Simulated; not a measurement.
Al$_{2}$O$_{3}$: computed properties

All numbers below come from DFT LDA, scalar-relativistic, plane waves, PAW.

Plane waves to 420 eV, a k mesh through Γ of 12×12×12 on the computed 5-atom cell and Gaussian smearing (0.02 eV); no spin polarisation.

The structure is relaxed at this level of theory with its symmetry kept. This form isn't the usual stable structure of the compound.

```cif
data_structure
_symmetry_space_group_name_H-M 'P 1'
_symmetry_Int_Tables_number 1
_cell_length_a 5.9726
_cell_length_b 5.9726
_cell_length_c 5.9726
_cell_angle_alpha 28.974
_cell_angle_beta 28.974
_cell_angle_gamma 28.974
_cell_volume 44.22
loop_
_atom_site_label
_atom_site_type_symbol
_atom_site_fract_x
_atom_site_fract_y
_atom_site_fract_z
_atom_site_occupancy
Al1 Al 0.80702 0.80702 0.80702 1
Al2 Al 0.30666 0.30666 0.30666 1
O1 O 0.97186 0.97186 0.97186 1
O2 O 0.41789 0.41789 0.41789 1
O3 O 0.19357 0.19357 0.19357 1
```

```json
{"Space group": "R3m (No. 160)", "Volume per atom": "59.7 bohr³", "Formation energy from the elements' standard states (uncorrected)": "-3.307 eV/atom", "Kohn–Sham band gap": "4.36 eV, direct at Γ", "Löwdin character of the top 1 eV of the valence band": "O 2p 97 %", "Löwdin character of the lowest 1 eV of the conduction band": "Al 3s 36 %, O 2s 35 %, Al 3p 16 %, O 2p 8 %, unprojected 5 %", "Electron masses at the edge by Cartesian direction of the computed cell, whose vectors are (1.494, 0.863, 5.718), (-1.494, 0.863, 5.718), (0.000, -1.725, 5.718) Å (m_e; degenerate bands sorted by energy; no spin-orbit coupling)": "x: 0.36; y: 0.36; z: 0.42", "Hole masses at the edge by Cartesian direction of the computed cell, whose vectors are (1.494, 0.863, 5.718), (-1.494, 0.863, 5.718), (0.000, -1.725, 5.718) Å (m_e; degenerate bands sorted by energy; no spin-orbit coupling)": "x: 1.6; y: 1.6; z: 0.39", "Bulk modulus": "234 GPa", "Its pressure derivative": "4.0", "Bader charges (e)": "Al (1 in the cell) 2.51, Al (1 in the cell) 2.53, O (1 in the cell) -1.69, O (1 in the cell) -1.67, O (1 in the cell) -1.67"}
```

Run times: 13 of the runs behind this took 0.89 s to 2.3 min of wall time each (median 72 s), on 1 to 4 threads of Intel Xeon Platinum 8259CL (Skylake/Cascade Lake), where recorded. Of these: LDA fixed-volume relaxation (7 runs), 60 s to 1.9 min each on one thread; LDA cell relaxation, 1.8 min on one thread; LDA single point, 2.3 min on one thread. Launch command of the longest: `dft run input.yaml --threads 1 --pin off --max-ram 2560MiB --backend cpu --events-out ev --progress --plain --runs-dir out`. Each time covers all that its run computed. Some hosts were shared, and the program was a development build.
